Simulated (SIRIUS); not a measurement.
# Cu (Fm-3m) in SIRIUS: a series of runs

The runs below take Cu through equation of state, with BLYP.

Program: SIRIUS 7.12.0. These are calculated values, not measurements. Logs are shortened: lines on timing, memory, paths and dates and some standing lists are left out, and cuts for length are marked. The log counts tension as positive stress, the text compression.

## (1) Starting point

Symmetry: Fm-3m, No. 225, cubic system. Conventional cell: a = 3.615 Å, b = 3.615 Å, c = 3.615 Å, α = 90.00°, β = 90.00°, γ = 90.00°. Around Cu (site symmetry m-3m) lie 12 Cu at 2.56 Å.

## (2) Equation of state, BLYP, 11.10 Å³/atom (volume scaled by 0.94)

The input, sirius.json:

```json
{
  "control": {
    "processing_unit": "cpu",
    "std_evp_solver_name": "lapack",
    "gen_evp_solver_name": "lapack",
    "verbosity": 2,
    "print_forces": false,
    "ortho_rf": true,
    "use_second_variation": true,
    "rmt_max": 3.0,
    "num_bands_to_print": 18,
    "save_wf": true
  },
  "parameters": {
    "electronic_structure_method": "full_potential_lapwlo",
    "xc_functionals": ["XC_GGA_X_B88", "XC_GGA_C_LYP"],
    "core_relativity": "dirac",
    "valence_relativity": "iora",
    "num_fv_states": 18,
    "smearing": "fermi_dirac",
    "smearing_width": 0.0018374661,
    "pw_cutoff": 20,
    "gk_cutoff": 3.78,
    "lmax_apw": 10,
    "lmax_rho": 8,
    "lmax_pot": 8,
    "num_mag_dims": 0,
    "auto_rmt": 0,
    "ngridk": [13, 13, 13],
    "shiftk": [0, 0, 0],
    "num_dft_iter": 80,
    "energy_tol": 1e-07,
    "density_tol": 1e-05,
    "use_symmetry": true
  },
  "settings": {"tol_ne": 1e-10},
  "iterative_solver": {"type": "exact"},
  "mixer": {"type": "anderson", "beta": 0.5, "max_history": 8},
  "unit_cell": {
    "lattice_vectors": [[0.0, 3.3459526507, 3.3459526507], [3.3459526507, 0.0, 3.3459526507], [3.3459526507, 3.3459526507, 0.0]],
    "atom_types": ["Cu"],
    "atom_files": {"Cu": "Cu.json"},
    "atoms": {"Cu": [[0.0, 0.0, 0.0]]}
  }
}
```

The input, Cu.json:

```json
{
  "name": "copper",
  "symbol": "Cu",
  "number": 29,
  "mass": 63.546,
  "rmin": 1e-06,
  "rmt": 2.33,
  "nrmt": 800,
  "rinf": 15.61,
  "core": "1s2s2p",
  "valence": [
    {"basis": [{"enu": 0.04, "dme": 0, "n": 0, "auto": 0}, {"enu": 0.04, "dme": 1, "n": 0, "auto": 0}]},
    {"l": 0, "n": 1, "basis": [{"enu": 0.14, "dme": 0, "n": 0, "auto": 0}]},
    {"l": 1, "n": 2, "basis": [{"enu": 0.14, "dme": 0, "n": 0, "auto": 0}]},
    {"l": 2, "n": 3, "basis": [{"enu": 0.14, "dme": 0, "n": 0, "auto": 0}]},
    {"l": 3, "n": 4, "basis": [{"enu": 0.14, "dme": 0, "n": 0, "auto": 0}]}
  ],
  "lo": [
    {"l": 0, "basis": [{"enu": 0.14, "dme": 0, "n": 0, "auto": 0}, {"enu": 0.14, "dme": 1, "n": 0, "auto": 0}]},
    {
      "l": 0,
      "basis": [{"enu": -3.8659, "dme": 0, "n": 3, "auto": 1}, {"enu": -3.8659, "dme": 1, "n": 3, "auto": 1}]
    },
    {
      "l": 0,
      "basis": [{"enu": -3.8659, "dme": 1, "n": 3, "auto": 1}, {"enu": 0.14, "dme": 0, "n": 0, "auto": 0}]
    },
    {"l": 0, "basis": [{"enu": 0.14, "dme": 0, "n": 0, "auto": 0}, {"enu": 3.0872, "dme": 0, "n": 0, "auto": 0}]},
    {"l": 1, "basis": [{"enu": 0.14, "dme": 0, "n": 0, "auto": 0}, {"enu": 0.14, "dme": 1, "n": 0, "auto": 0}]},
    {
      "l": 1,
      "basis": [{"enu": -2.3253, "dme": 0, "n": 3, "auto": 1}, {"enu": -2.3253, "dme": 1, "n": 3, "auto": 1}]
    },
    {
      "l": 1,
      "basis": [{"enu": -2.3253, "dme": 1, "n": 3, "auto": 1}, {"enu": 0.14, "dme": 0, "n": 0, "auto": 0}]
    },
    {"l": 1, "basis": [{"enu": 0.14, "dme": 0, "n": 0, "auto": 0}, {"enu": 3.5293, "dme": 0, "n": 0, "auto": 0}]},
    {"l": 2, "basis": [{"enu": 0.14, "dme": 0, "n": 0, "auto": 0}, {"enu": 0.14, "dme": 1, "n": 0, "auto": 0}]},
    {"l": 2, "basis": [{"enu": 0.14, "dme": 1, "n": 0, "auto": 0}, {"enu": 0.14, "dme": 2, "n": 0, "auto": 0}]},
    {"l": 2, "basis": [{"enu": 0.14, "dme": 0, "n": 0, "auto": 0}, {"enu": 3.0135, "dme": 0, "n": 0, "auto": 0}]},
    {"l": 3, "basis": [{"enu": 0.14, "dme": 0, "n": 0, "auto": 0}, {"enu": 0.14, "dme": 1, "n": 0, "auto": 0}]},
    {"l": 3, "basis": [{"enu": 0.14, "dme": 0, "n": 0, "auto": 0}, {"enu": 3.3451, "dme": 0, "n": 0, "auto": 0}]}
  ],
  "free_atom": [... radial grid and density of the free atom, the start of the SCF ...]
}
```

The input, sirius_start.json:

```json
{
  "control": {
    "processing_unit": "cpu",
    "std_evp_solver_name": "lapack",
    "gen_evp_solver_name": "lapack",
    "verbosity": 1,
    "print_forces": false,
    "ortho_rf": true,
    "use_second_variation": true,
    "rmt_max": 3.0,
    "num_bands_to_print": 18,
    "save_wf": false
  },
  "parameters": {
    "electronic_structure_method": "full_potential_lapwlo",
    "xc_functionals": ["XC_LDA_X", "XC_LDA_C_PW"],
    "core_relativity": "dirac",
    "valence_relativity": "iora",
    "num_fv_states": 18,
    "smearing": "fermi_dirac",
    "smearing_width": 0.0055123983,
    "pw_cutoff": 20,
    "gk_cutoff": 3.02,
    "lmax_apw": 10,
    "lmax_rho": 8,
    "lmax_pot": 8,
    "num_mag_dims": 0,
    "auto_rmt": 0,
    "ngridk": [5, 5, 5],
    "shiftk": [0, 0, 0],
    "num_dft_iter": 30,
    "energy_tol": 0.01,
    "density_tol": 0.05,
    "use_symmetry": true
  },
  "settings": {"tol_ne": 1e-10},
  "iterative_solver": {"type": "exact"},
  "mixer": {"type": "anderson", "beta": 0.5, "max_history": 8},
  "unit_cell": {
    "lattice_vectors": [[0.0, 3.3459526507, 3.3459526507], [3.3459526507, 0.0, 3.3459526507], [3.3459526507, 3.3459526507, 0.0]],
    "atom_types": ["Cu"],
    "atom_files": {"Cu": "Cu.json"},
    "atoms": {"Cu": [[0.0, 0.0, 0.0]]}
  }
}
```

Potentials or basis: all-electron FP-LAPW, apw+lo standard.

Command:

```sh
$ OMP_NUM_THREADS=1 sirius.scf --input=sirius_start.json --output=start.json
$ OMP_NUM_THREADS=1 sirius.scf --input=sirius.json --output=output.json --task=1
```

What it wrote:

```text
[info] SIRIUS version : 7.12.0
[info] number of MPI ranks           : 1
[info] MPI grid                      : 1 1
[info] maximum number of OMP threads : 1
[fft] FFT context for density and potential
[fft] =====================================
[fft]   plane wave cutoff                     : 20
[fft]   grid size                             : 36 36 36   total : 46656
[fft]   grid limits                           : -17 18   -17 18   -17 18
[fft]   number of G-vectors within the cutoff : 10081
[fft]   number of G-shells                    : 305
[fft] FFT context for coarse grid
[fft] =====================================
[fft]   plane wave cutoff                     : 7.56
[fft]   grid size                             : 15 15 15   total : 3375
[fft]   grid limits                           : -7 7   -7 7   -7 7
[fft]   number of G-vectors within the cutoff : 537
[fft]   number of G-shells                    : 27
[unit cell] lattice vectors
[unit cell]   a1 :       0.0000000000      3.3459526507      3.3459526507
[unit cell]   a2 :       3.3459526507      0.0000000000      3.3459526507
[unit cell]   a3 :       3.3459526507      3.3459526507      0.0000000000
[unit cell] reciprocal lattice vectors
[unit cell]   b1 :      -0.9389232250      0.9389232250      0.9389232250
[unit cell]   b2 :       0.9389232250     -0.9389232250      0.9389232250
[unit cell]   b3 :       0.9389232250      0.9389232250     -0.9389232250
[unit cell] unit cell volume :        74.91855086 [a.u.^3]
[unit cell] 1/sqrt(omega)    :         0.11553280
[unit cell] MT volume        :        52.98541892 (70.72%)
[unit cell] IT volume        :        21.93313194 (29.28%)
[unit cell] number of atom types : 1
[unit cell] type id : 0 symbol : Cu mt_radius :   2.330000 num_atoms : 1
[unit cell] total number of atoms : 1
[unit cell] number of symmetry classes : 1
[unit cell] atom id  type id  class id             position                      vector_field
[unit cell] ------------------------------------------------------------------------------------------
[unit cell]      0        0        0      0.00000   0.00000   0.00000      0.00000   0.00000   0.00000
[unit cell] atom id         position (Cartesian, a.u.)
[unit cell] ---------------------------------------------
[unit cell]      0       0.000000    0.000000    0.000000
[unit cell] class id : 0 atom id : 0
[unit cell] minimum bond length:     4.731892
[sym] space group number   : 225
[sym] international symbol : Fm-3m
[sym] Hall symbol          : -F 4 2 3
[sym] space group transformation matrix :
[sym]   0.0000  0.5000  0.5000
[sym]   0.5000  0.0000  0.5000
[... 289 lines left out ...]
[find] band gap (eV)                  :       0.00000000
[find] Efermi                         :       0.27609865
[find] iteration : 0, RMS (target) : 2.0967e-01 (1.0000e-05) , energy difference (target) : -1.6554e+03 (1.0000e-07)
[find] +------------------------------+
[find] | SCF iteration   1 out of  80|
[find] +------------------------------+
[generate_radial_functions] Linearization energies
[generate_radial_functions] Atom : Cu, class id : 0
[generate_radial_functions] augmented waves
[generate_radial_functions] local orbitals
[generate_radial_functions] {l: 0, n: 3, enu: -3.83842, dme: 0, auto: 1}
[generate_radial_functions] {l: 0, n: 3, enu: -3.83842, dme: 1, auto: 1}
[generate_radial_functions] {l: 0, n: 3, enu: -3.83842, dme: 1, auto: 1}
[generate_radial_functions] {l: 1, n: 3, enu: -2.2763, dme: 0, auto: 1}
[generate_radial_functions] {l: 1, n: 3, enu: -2.2763, dme: 1, auto: 1}
[generate_radial_functions] {l: 1, n: 3, enu: -2.2763, dme: 1, auto: 1}
[diagonalize] Lowest band energies
[diagonalize] ik:    0   -3.839120   -2.274099   -2.274099   -2.274099   -0.076297    0.174343    0.174343    0.174343    0.208702    0.208702    1.143530    1.246915    1.246915    1.246915    1.344023    1.344023    1.344023    1.501619
[diagonalize] ik:    1   -3.839079   -2.274395   -2.274142   -2.274142   -0.068002    0.172430    0.176008    0.176008    0.208084    0.208084    1.092863    1.181503    1.224614    1.224614    1.377456    1.377456    1.409608    1.547976
[diagonalize] ik:    2   -3.838967   -2.275219   -2.274264   -2.274264   -0.043720    0.167731    0.179597    0.179597    0.207472    0.207472    0.949172    1.165406    1.190585    1.190585    1.416465    1.429535    1.429535    1.517189
[diagonalize] ik:    3   -3.838807   -2.276380   -2.274436   -2.274436   -0.005802    0.163488    0.181088    0.181088    0.210607    0.210607    0.800977    1.148728    1.162713    1.162713    1.388668    1.388668    1.417303    1.563350
[diagonalize] ik:    4   -3.838638   -2.277608   -2.274619   -2.274619    0.038971    0.166874    0.178735    0.178735    0.218451    0.218451    0.662738    1.125412    1.143017    1.143017    1.323379    1.323379    1.429126    1.664854
[diagonalize] ...
[diagonalize] ik:   79   -3.838204   -2.277855   -2.277262   -2.275779    0.132483    0.141927    0.159057    0.205935    0.233474    0.459378    0.495149    0.651348    0.734936    1.238218    1.393019    1.512765    1.625135    1.847409
[diagonalize] ik:   80   -3.838240   -2.277907   -2.277063   -2.275596    0.132892    0.148655    0.148966    0.206378    0.228367    0.380794    0.578540    0.647123    0.780771    1.265906    1.338427    1.490303    1.706418    1.794135
[diagonalize] ik:   81   -3.838184   -2.278359   -2.276672   -2.276037    0.116350    0.130297    0.184528    0.217106    0.237795    0.408732    0.610123    0.638603    0.682147    1.166197    1.265954    1.572482    1.784730    1.999286
[diagonalize] ik:   82   -3.838178   -2.278025   -2.277107   -2.276002    0.123876    0.137204    0.171413    0.210640    0.237710    0.470247    0.550889    0.596350    0.693899    1.210812    1.373403    1.495640    1.674150    1.954950
[diagonalize] ik:   83   -3.838181   -2.277755   -2.277330   -2.276025    0.128058    0.147275    0.157033    0.207288    0.237748    0.476044    0.550119    0.628894    0.643482    1.321238    1.358131    1.442359    1.613518    2.001399
[generate_core_charge_density] atom class : 0
[generate_core_charge_density]   n,l,k : 1 0 1  energy :        -324.93562733
[generate_core_charge_density]   n,l,k : 2 0 1  energy :         -38.67458770
[generate_core_charge_density]   n,l,k : 2 1 1  energy :         -33.84298131
[generate_core_charge_density]   n,l,k : 2 1 2  energy :         -33.08898850
[find] Total energy                   :   -1655.35804105 (Ha),   -3310.71608210 (Ry)
[find] iteration : 1, RMS (target) : 1.1965e-01 (1.0000e-05) , energy difference (target) : 1.4458e-03 (1.0000e-07)
[find] Total energy                   :   -1655.35910022 (Ha),   -3310.71820045 (Ry)
[find] iteration : 2, RMS (target) : 1.1142e-01 (1.0000e-05) , energy difference (target) : -1.0592e-03 (1.0000e-07)
[find] Total energy                   :   -1655.36075974 (Ha),   -3310.72151948 (Ry)
[find] iteration : 3, RMS (target) : 2.5773e-03 (1.0000e-05) , energy difference (target) : -1.6595e-03 (1.0000e-07)
[find] Total energy                   :   -1655.36076091 (Ha),   -3310.72152182 (Ry)
[find] iteration : 4, RMS (target) : 1.4443e-03 (1.0000e-05) , energy difference (target) : -1.1686e-06 (1.0000e-07)
[find] Total energy                   :   -1655.36076246 (Ha),   -3310.72152493 (Ry)
[find] iteration : 5, RMS (target) : 9.7456e-05 (1.0000e-05) , energy difference (target) : -1.5529e-06 (1.0000e-07)
[find] Total energy                   :   -1655.36076244 (Ha),   -3310.72152489 (Ry)
[find] iteration : 6, RMS (target) : 1.7019e-05 (1.0000e-05) , energy difference (target) : 1.9188e-08 (1.0000e-07)
[find] Charges and magnetic moments
[... 9 lines left out ...]
[find] valence_eval_sum               :     -19.45299554
[find] core_eval_sum                  :    -927.38131303
[find] kinetic energy                 :    1683.66822877
[find] enuc                           :   -1999.82435413
[find] <rho|V^{XC}>                   :     -88.09231358
[find] <rho|E^{XC}>                   :     -67.99950141
[find] <mag|B^{XC}>                   :       0.00000000
[find] <rho|V^{H}>                    :   -2542.41022377
[find] smearing (-TS)                 :      -0.00009277
[find] SCF correction                 :      -0.00002379
[find] Total energy                   :   -1655.36076244 (Ha),   -3310.72152488 (Ry)
[find] Free energy (E-TS)             :   -1655.36085521 (Ha),   -3310.72171043 (Ry)
[find] band gap (eV)                  :       0.00000000
[find] Efermi                         :       0.30238280
[find] iteration : 7, RMS (target) : 1.3708e-06 (1.0000e-05) , energy difference (target) : 5.3456e-09 (1.0000e-07)
[find] converged after 8 SCF iterations!
[find] Charges and magnetic moments
[find] --------------------------------------------------------------------------------
[find] atom      charge    core leakage
[find] --------------------------------------------------------------------------------
[find]    0   28.264295    1.395147e-15
[find] total core leakage    : 1.39514740e-15
[find] interstitial charge   : 0.735704
[find] total charge          : 28.999999
[find] Energy
[find] --------------------------------------------------------------------------------
[find] valence_eval_sum               :     -19.45299554
[find] core_eval_sum                  :    -927.38131303
[find] kinetic energy                 :    1683.66822877
[find] enuc                           :   -1999.82435413
[find] <rho|V^{XC}>                   :     -88.09231358
[find] <rho|E^{XC}>                   :     -67.99950141
[find] <mag|B^{XC}>                   :       0.00000000
[find] <rho|V^{H}>                    :   -2542.41022377
[find] smearing (-TS)                 :      -0.00009277
[find] SCF correction                 :      -0.00002379
[find] Total energy                   :   -1655.36076244 (Ha),   -3310.72152488 (Ry)
[find] Free energy (E-TS)             :   -1655.36085521 (Ha),   -3310.72171043 (Ry)
[find] band gap (eV)                  :       0.00000000
[find] Efermi                         :       0.30238280
```

Run time: 18 s. Hardware: 1 thread of Arm Neoverse V2, shared host; peak memory 0.29 GiB.

What came out:

```
Free energy                                       : -45044.6636 eV
Band gap on the k mesh                            : none (metal or under the smearing width)
All electrons inside the program's atomic spheres : Cu 28.26 (radii Cu 2.33 bohr)
```

## (3) Equation of state, BLYP, 11.34 Å³/atom (volume scaled by 0.96)

sirius.json, as its differences from that of step 2:

```diff
@@ -39,3 +39,3 @@
   "unit_cell": {
-    "lattice_vectors": [[0.0, 3.3459526507, 3.3459526507], [3.3459526507, 0.0, 3.3459526507], [3.3459526507, 3.3459526507, 0.0]],
+    "lattice_vectors": [[0.0, 3.3695164738, 3.3695164738], [3.3695164738, 0.0, 3.3695164738], [3.3695164738, 3.3695164738, 0.0]],
     "atom_types": ["Cu"],
```

Cu.json is that of step 2.

sirius_start.json, as its differences from that of step 2:

```diff
@@ -39,3 +39,3 @@
   "unit_cell": {
-    "lattice_vectors": [[0.0, 3.3459526507, 3.3459526507], [3.3459526507, 0.0, 3.3459526507], [3.3459526507, 3.3459526507, 0.0]],
+    "lattice_vectors": [[0.0, 3.3695164738, 3.3695164738], [3.3695164738, 0.0, 3.3695164738], [3.3695164738, 3.3695164738, 0.0]],
     "atom_types": ["Cu"],
```

Potentials or basis: all-electron FP-LAPW, apw+lo standard.

Command:

```sh
$ OMP_NUM_THREADS=1 sirius.scf --input=sirius_start.json --output=start.json
$ OMP_NUM_THREADS=1 sirius.scf --input=sirius.json --output=output.json --task=1
```

Wall time 18 s (1 thread of Arm Neoverse V2, shared host); peak memory 0.3 GiB.

It converged, with:

```
Free energy                                       : -45044.6918 eV
Band gap on the k mesh                            : none (metal or under the smearing width)
All electrons inside the program's atomic spheres : Cu 28.23 (radii Cu 2.33 bohr)
```

(Part 1 of 2 ends here.)
